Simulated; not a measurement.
**SrTl: a single-point run**

Aim: a sound single-point run of SrTl. The structure is shown as the input types it.

Method: DFT, PBEsol, all-electron LAPW, scalar-relativistic.

## Step 1: Starting point

Symmetry: R3m, No. 160, trigonal system. Conventional cell: a = 3.041 Å, b = 3.041 Å, c = 3.724 Å, α = 90.00°, β = 90.00°, γ = 120.00°. Sr (site symmetry 3m) is surrounded by 8 Tl at 1.76 to 1.97 Å. Tl (site symmetry 3m) is surrounded by 8 Sr at 1.76 to 1.97 Å.

Coordinates:

```
Sr Tl
1.0
     2.14997    0.00000    0.00000
     0.00000    2.14997    0.00000
     0.00000    0.00000    2.14997
Sr Tl
1 1
Direct
  0.00000 0.00000 0.00000
  0.52842 0.52842 0.52842
```

## Step 2: Running it

input.yaml reads:

```yaml
crystal:
  lattice:
    - [2.14996836, 0.0, 0.0]
    - [0.0, 2.14996836, 0.0]
    - [0.0, 0.0, 2.14996836]
  atoms:
    - { symbol: Sr, position: [0.0, 0.0, 0.0] }
    - { symbol: Tl, position: [0.5284209151, 0.5284209151, 0.5284209151] }
kpoints:
  mp_grid: { grid: [10, 10, 10] }
scf:
  occupations: { method: fermi_dirac, width: 0.05 }
  max_iter: 80
hamiltonian:
  xc: pbesol
  pseudopotentials: { kind: all_electron, lapw: { basis_error: 0.00025 } }
output:
  forces: true
  stress: true
  eigenvalues: true
```

Launch:

```console
> dft run input.yaml --threads 1 --pin off --max-ram 2048MiB --backend cpu --events-out ev --progress --plain --runs-dir out
```

Q: Will this input give a usable result? If not, why, and what should change?

The run converged and reported no error. It gives a pressure of 3941 GPa and a largest force of 27.6 eV/Å, which is large; a structure far from rest gives such values too, whatever the setting.

The structure is shrunk by the factor 0.529 between bohr and ångström. The shortest distance in the input is 1.76 Å, between atoms 1 (Sr) and 2 (Tl).

The cure: remove the wrong conversion.

Of two timed runs behind this (inputs of 2 atoms), the shorter needed 80 s of wall time and the longer 2.5 min, on one thread of Arm Neoverse V1. The hosts were shared with other jobs. The program was a development build.
